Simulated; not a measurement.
# Cu3N: stress in a strained cell

Cu3N is deformed so: zz strain of +1 %. What stress and forces result, by LAPW, PAW and all-electron datasets made for the crystal?

Method: DFT PBEsol, scalar-relativistic.

## 1. Starting point

The structure is cubic, space group Pm-3m (No. 221). The conventional cell has a = 3.814 Å, b = 3.814 Å, c = 3.814 Å, α = 90.00°, β = 90.00°, γ = 90.00°. Cu (site symmetry 4/mmm) has 2 N at 1.91 Å in its first shell of neighbours. Around N (site symmetry m-3m) lie 6 Cu at 1.91 Å.

Coordinates:

```cif
data_structure
_symmetry_space_group_name_H-M 'P 1'
_symmetry_Int_Tables_number 1
_cell_length_a 3.8140
_cell_length_b 3.8140
_cell_length_c 3.8140
_cell_angle_alpha 90.000
_cell_angle_beta 90.000
_cell_angle_gamma 90.000
_cell_volume 55.48
loop_
_atom_site_label
_atom_site_type_symbol
_atom_site_fract_x
_atom_site_fract_y
_atom_site_fract_z
_atom_site_occupancy
Cu1 Cu 0.50000 0.00000 0.00000 1
Cu2 Cu 0.00000 0.50000 0.00000 1
Cu3 Cu 0.00000 0.00000 0.50000 1
N1 N 0.00000 0.00000 0.00000 1
```

Atoms are numbered in the order of the input: Cu1, Cu2, Cu3, N4.

## 2. The deformed structure

Space group Pm-3m before, P4/mmm after.

## 3. All-electron LAPW

Input file input.yaml:

```yaml
crystal:
  lattice:
    - [3.814, 0.0, 0.0]
    - [0.0, 3.814, 0.0]
    - [0.0, 0.0, 3.85214]
  atoms:
    - { symbol: Cu, position: [0.5, 0.0, 0.0] }
    - { symbol: Cu, position: [0.0, 0.5, 0.0] }
    - { symbol: Cu, position: [0.0, 0.0, 0.5] }
    - { symbol: "N", position: [0.0, 0.0, 0.0] }
kpoints:
  mp_grid: { grid: [10, 10, 10] }
  band_path:
    path:
      - [0.0, 0.0, 0.0]
      - [0.0, 0.5, 0.0]
      - [0.5, 0.5, 0.0]
      - [0.0, 0.0, 0.0]
      - [0.0, 0.0, 0.5]
      - [0.0, 0.5, 0.5]
      - [0.5, 0.5, 0.5]
      - [0.0, 0.0, 0.5]
      - [0.0, 0.5, 0.0]
    npoints: 5
scf:
  occupations: { method: fermi_dirac, width: 0.08 }
hamiltonian:
  xc: pbesol
  pseudopotentials: { kind: all_electron, lapw: { basis_error: 0.001 } }
output:
  forces: true
  stress: true
  eigenvalues: true
```

On the command line:

```sh
$ dft run input.yaml --threads 1 --pin off --max-ram 4096MiB --backend cpu --events-out ev --progress --plain --runs-dir out
```

## 4. Frozen-core PAW

Input file input.yaml:

```yaml
crystal:
  lattice:
    - [3.814, 0.0, 0.0]
    - [0.0, 3.814, 0.0]
    - [0.0, 0.0, 3.85214]
  atoms:
    - { symbol: Cu, position: [0.5, 0.0, 0.0] }
    - { symbol: Cu, position: [0.0, 0.5, 0.0] }
    - { symbol: Cu, position: [0.0, 0.0, 0.5] }
    - { symbol: "N", position: [0.0, 0.0, 0.0] }
kpoints:
  mp_grid: { grid: [10, 10, 10] }
scf:
  occupations: { method: fermi_dirac, width: 0.08 }
hamiltonian:
  xc: pbesol
  pseudopotentials: { kind: paw }
output:
  forces: true
  stress: true
  eigenvalues: true
  efg: { contact_densities: true }
  write_density: true
  write_potential: true
  elf: true
  volumetric_format: npy
```

## 5. All-electron PAW on datasets made for the crystal

Changes to input.yaml since step 4:

```diff
@@ -16,3 +16,3 @@
   xc: pbesol
-  pseudopotentials: { kind: paw }
+  pseudopotentials: { kind: all_electron, datasets: crystal }
 output:
@@ -22,5 +22 @@
   efg: { contact_densities: true }
-  write_density: true
-  write_potential: true
-  elf: true
-  volumetric_format: npy
```

(Steps that only read results are left out.)

Before running it: what results should come out? Wanted: pressure; largest shear or deviatoric stress.

**Answer**, as computed:

```
                                 quantity                                              value
                                 pressure  LAPW -5.88, PAW -5.85, crystal datasets -5.89 GPa
largest shear or deviatoric stress (LAPW)                                           1.16 GPa
```

What this shows: The largest part of the stress beyond the pressure is 1.16 GPa in size, in the zz component; the atoms are carried along and not relaxed. No run of the undeformed cell stands beside it, so pressure and stress hold what the given cell had before the change, as far as its symmetry allows. PAW: stress within 0.04 GPa of LAPW. Crystal datasets: stress within 0.01 GPa of LAPW.

Timing: 3 timed runs behind this (inputs of 4 atoms) needed 11 to 83 s of wall time each, on one thread of Intel Xeon 6975P-C (Granite Rapids). The hosts were shared, so the times are rough. The program was a development build.
